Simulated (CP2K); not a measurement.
ThTe:

```xyz
2
Lattice="3.8380 0.0000 0.0000 0.0000 3.8380 0.0000 0.0000 0.0000 3.8380" Properties=species:S:1:pos:R:3 pbc="T T T"
Th    1.9190    1.9190    1.9190
Te    0.0000    0.0000    0.0000
```

Base run:

```yaml
Program: CP2K 2026.2
Functional: PBE
Potentials_or_basis: GTH_POTENTIALS Th GTH-PBE-q12; POTENTIAL_UZH Te GTH-PBE-q6; DZVP-MOLOPT-SR-GTH, DZVP-MOLOPT-PBE-GTH basis
Density_cutoff: 9184 eV
k_mesh: 7 × 7 × 7
Occupations: fermi-dirac, width 0.05 eV
Spin: no spin polarisation
```

Its results: band gap on the k mesh none (metal or under the smearing width); pressure 1.6 GPa.

Task: After a change of settings the same cell gave: band gap on the k mesh none (metal or under the smearing width); pressure -0.5 GPa. Which change was it?
A. functional from PBE to TPSS
B. functional from PBE to WC
C. functional from PBE to optB88-vdW
D. functional from PBE to RPBE

Result: B.

WC binds more tightly than PBE, so the same cell stands under less pressure.

Caveats: spin-orbit coupling is left out, which moves the levels of the heavy elements; the basis of atomic orbitals isn't converged, which shifts pressures, moduli and gaps; the potentials were made for another functional, which shifts forces and pressure (some runs).

Time and hardware: 7 timed runs behind this (inputs of 2 atoms) took 74 s to 2.5 min of wall time each (median 76 s), on 4 threads of Arm Neoverse N1. Among them: PBE single point, 75 s; WC single point, 76 s; RPBE single point, 76 s; optB88-vdW single point, 77 s; TPSS single point, 2.5 min. The times give a sense of scale, and aren't a controlled comparison. The hosts were shared with other jobs.
